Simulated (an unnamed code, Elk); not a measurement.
## Core levels of YbP

```
Yb P
1.0
     0.00000    2.77575    2.77575
     2.77575    0.00000    2.77575
     2.77575    2.77575    0.00000
Yb P
1 1
Direct
  0.50000 0.50000 0.50000
  0.00000 0.00000 0.00000
```

Atoms are numbered in the order listed.

The cell is COD entry 1539819, as deposited and not checked against the literature; nothing was relaxed.

Semilocal functionals without a Hubbard term describe localised f shells poorly; where the shell is localised, the real material differs.

Level of theory: DFT, PBE, all-electron APW+lo, Dirac cores, scalar-relativistic bands (Elk 11.2.3 with local patches).

The runs use a Γ-centred 10×10×10 k mesh, Fermi–Dirac smearing of 0.0544 eV, R·Kmax = 8 on the mean sphere radius, lmax = 10, no spin polarisation; Elk's stock basis has no local orbital for empty d or f shells, so empty levels can lie too high; the unnamed code's LAPW agrees with Elk's plain run of this crystal in finding no gap (where the two part, Elk's levels and gaps are left out).

Levels are Kohn–Sham eigenvalues in eV below the Fermi level. Cores are solved by the Dirac equation on point nuclei, without Breit or QED terms; the bands are scalar-relativistic. These are initial-state values: measured binding energies are usually larger (except deep s levels of the heaviest atoms), while splittings and shifts carry over better.

Yb1 (sphere radius 2.71 bohr, 68.26 e inside): 1s 61167.0, 2s 10355.2, 2p1/2 9875.8, 2p3/2 8828.6, 3s 2332.8, 3p1/2 2121.5, 3p3/2 1899.22, 3d3/2 1540.08, 3d5/2 1491.53, 4s 457.40, 4p1/2 371.91, 4p3/2 321.52, 4d3/2 181.03, 4d5/2 171.84

(1) List the core levels of P2.

(2) What are the spin–orbit splittings of the core shells of Yb1?

Shifts from these values (positive: deeper below the Fermi level) under changes of the run:

```csv
change,Yb1 1s (eV),Yb1 4d5/2 (eV),P2 1s (eV),P2 2p3/2 (eV)
volume scaled by 1.03,-0.01,-0.02,+0.02,+0.01
functional PBEsol,-23.66,-0.18,-3.82,-0.10
volume scaled by 0.97,+0.01,+0.02,-0.02,-0.01
functional revPBE,+1.64,+0.03,+0.44,0.00
```

## Answers

(1) 1s 2076.5, 2s 166.74, 2p1/2 117.83, 2p3/2 116.91.

(2) 2p 1047.2 eV, 3p 222.3 eV, 3d 48.5 eV, 4p 50.4 eV, 4d 9.2 eV.

Wall-clock times with 2 atoms in the input: unnamed code, 60 s, on one thread of Arm Neoverse N1 (where recorded). The unnamed code was a development build.
